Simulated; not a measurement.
## NiI2: the effect of functional

NiI2:

```
I Ni
1.0
     1.98417    1.14556    6.67303
    -1.98417    1.14556    6.67303
     0.00000   -2.29112    6.67303
I Ni
2 1
Direct
  0.75000 0.75000 0.75000
  0.25000 0.25000 0.25000
  0.00000 0.00000 0.00000
```

The cell isn't the ideal one: volume scaled by 1.06.

Alike in all runs:

| Property | Result |
| --- | --- |
| Program | unnamed code |
| Task | single point |
| Potentials or basis | all-electron LAPW, scalar-relativistic |
| Basis error allowed | 0.002 eV/atom |
| k mesh | 8 × 8 × 8 |
| Occupations | fermi-dirac, width 0.05 eV |
| Spin | collinear spin, ferromagnetic start |
| Starting moments | [0.0, 0.0, 1.0] μB |

Q: One run gave: gap on the mesh 0.94 eV; pressure -2.1 GPa; moment 2.00 μB; largest force 0.96 eV/Å. Which functional did it use?
A. r2SCAN
B. LDA
C. PBEsol

A: A.

```csv
functional,cutoff,gap on the mesh (eV),pressure (GPa),moment (μB),largest force (eV/Å)
LDA,213 eV (chosen from the basis error),none,-6.9,1.87,1.34
PBEsol,212 eV (chosen from the basis error),none,-5.0,1.97,1.20
r2SCAN,212 eV (chosen from the basis error),0.94,-2.1,2.00,0.96
```

Caveats: semilocal functionals often make such compounds metallic where correlation or magnetic order opens a gap, which also shifts bond lengths (some runs); forces of over 1 eV/Å show positions far from the minimum, so gaps and moduli don't describe the material at rest (some runs); spin-orbit coupling is left out, which moves the levels of the heavy elements (some runs).

A k mesh can miss the band edges.

A gap of «none» marks a metal or a gap under the smearing width.

Wall time of the runs with 3 atoms in the input: LDA single point, 23 s; PBEsol single point, 25 s; r2SCAN single point, 32 s. They ran on 4 threads of AMD EPYC 7R43 (Zen 3). Launch command: `dft run input.yaml --threads 4 --pin off --max-ram 12288MiB --backend cpu --events-out ev --progress --plain --runs-dir out`. Each time covers all that its run computed. The hosts were shared with other jobs. The program was a development build.
